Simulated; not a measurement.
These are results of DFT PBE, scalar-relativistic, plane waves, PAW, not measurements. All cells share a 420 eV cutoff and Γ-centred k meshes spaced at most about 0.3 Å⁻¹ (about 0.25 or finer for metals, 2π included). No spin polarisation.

Each guess is relaxed in cell and atoms at zero pressure, on a coarse mesh first where it starts far from rest and then on a converged one. The steps can't lower the symmetry of the start, but it can rise. Energies are static (0 K, no zero-point motion).

Two unrelaxed guesses for WCl₆:

A.

```
CELL_PARAMETERS angstrom
5.79028 0.00000 0.00000
-2.89514 5.01453 0.00000
0.00000 0.00000 6.28089
ATOMIC_POSITIONS crystal
W 0.66667 0.33333 0.54164
Cl 0.39166 0.06304 0.04670
Cl 0.93696 0.32862 0.04670
Cl 0.67138 0.60834 0.04670
Cl 0.93696 0.60834 0.04670
Cl 0.67138 0.06304 0.04670
Cl 0.39166 0.32862 0.04670
```

B.

```
CELL_PARAMETERS angstrom
-3.57031 3.57031 4.20985
3.57031 -3.57031 4.20985
3.57031 3.57031 -4.20985
ATOMIC_POSITIONS crystal
W 0.00000 0.00000 0.00000
Cl 0.00000 0.23781 0.23781
Cl 0.00000 0.76219 0.76219
Cl 0.23781 0.00000 0.23781
Cl 0.76219 0.00000 0.76219
Cl 0.50000 0.00000 0.50000
Cl 0.00000 0.50000 0.50000
```

Task: Where do they end, and which end is lower?

Result: B ends lower, by 0.50 eV/atom. A: P3m1 at 26.1 Å³/atom → P6/mmm at 33.2 Å³/atom; B: I4/mmm at 30.7 Å³/atom → I4/mmm at 47.9 Å³/atom. Counting Cl atoms around W (those within 1.25 times the shortest such distance or 1.15 times the sum of covalent radii), the end of A has W 6 and the end of B has W 4. The end of B holds Cl–Cl chains (shortest 2.31 Å); in the end of A the shortest Cl–Cl distance is 2.52 Å, near bonding range too. End of A. Conventional cell: a = 8.981 Å, c = 3.327 Å. W is surrounded by 6 Cl at 2.52 Å; around Cl lie 2 Cl at 2.52 Å and 1 W at 2.52 Å. End of B. Conventional cell: a = 12.048 Å, c = 4.615 Å. W is surrounded by 4 Cl at 2.25 Å; Cl on a site of symmetry m2m is surrounded by 1 W at 2.25 Å; Cl on a site of symmetry mmm is surrounded by 2 Cl at 2.31 Å.

Ends held by symmetry can be saddle points. Neither end is the lowest form computed: that has space group R-3 (No. 148), is reached from a cell as deposited in COD and lies 0.57 eV/atom below the better end. Weakly bound directions are ill-defined at this level, which has no dispersion term (I4/mmm, P6/mmm), and this can change margins and order among such cells. Spin–orbit coupling, which can matter for W, is left out. Some types were kept out of the candidates beforehand, so the set may lack a known form.
